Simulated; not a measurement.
An 8-atom cell of VCu3Se4 (P-43m) from a materials database, relaxed with r2SCAN. The symmetry is P-43m (No. 215, cubic); conventional cell a = 5.581 Å, 21.73 Å³ an atom. Around V lie 4 Se at 2.35 Å; around Cu lie 4 Se at 2.39 Å; around Se lie 1 V at 2.35 Å and 3 Cu at 2.39 Å.

The questions ask for values computed with an electronic-structure code on this geometry. No magnetic order and no zero-point or thermal motion.

Given (6×6×6 mesh): r2SCAN gives an indirect gap of 0.99 eV, from R to X; the least direct gap is 1.34 eV at R–M (0.67 of the way from R).

Task: How does the gap change from r2SCAN to PBE (6×6×6)?

Result: With PBE the valence top lies at R and the conduction bottom at X, 0.84 eV higher; the smallest vertical gap, at R–M (0.67 of the way from R), is 1.20 eV. The gap differs by -0.15 eV from r2SCAN's.

Task: What does PBE+SOC give for the gap (6×6×6 mesh)?

Result: The PBE+SOC gap is indirect, 0.82 eV (R to X), below the direct gap of 1.20 eV at R–M (0.67 of the way from R). Spin-orbit coupling itself accounts for -0.022 eV. The gap differs by -0.17 eV from r2SCAN's.

Task: Order these levels by the gap that they give, smallest first.
A. PBE0
B. HSE06
C. PBE
D. r2SCAN

Result: C (0.84 eV), D (0.99 eV), B (1.73 eV), A (2.44 eV).

Task: How strongly does the crystal screen a field with clamped ions (r2SCAN)?

Result: The electronic dielectric tensor ε∞ is 7.75 in all directions. Born charges, averaged over directions: V +1.12, Cu +0.22, Se -0.45 e.

Task: What do these levels agree on?

Result: r2SCAN covers 17 % of the step from PBE to HSE06, while HSE06 needs about 9 times r2SCAN's rough cost (on a coarser mesh). Spin-orbit coupling moves PBE's least or direct gap by up to 0.022 eV, so it can be left out where a tenth of an eV counts. All these functionals give a gap of the same kind, indirect.

Only the levels marked +SOC include spin-orbit coupling.

Cost: 8 timed runs behind this (inputs of 8 atoms) took 19 s to 4 min of wall time each (median 81 s), on 4 threads of Arm Neoverse V1. For example: PBE relaxation, 19 s; PBE band structure, 23 s; r2SCAN single point, 25 s; r2SCAN relaxation, 35 s; HSE06 single point, 4 min; PBE0 single point, 4 min. Launch command: `dft run input.yaml --threads 4 --pin off --max-ram 5529MiB --backend cpu --events-out ev --progress --plain --runs-dir out`. This isn't a like-for-like benchmark. The hosts were shared, and the program was a development build.
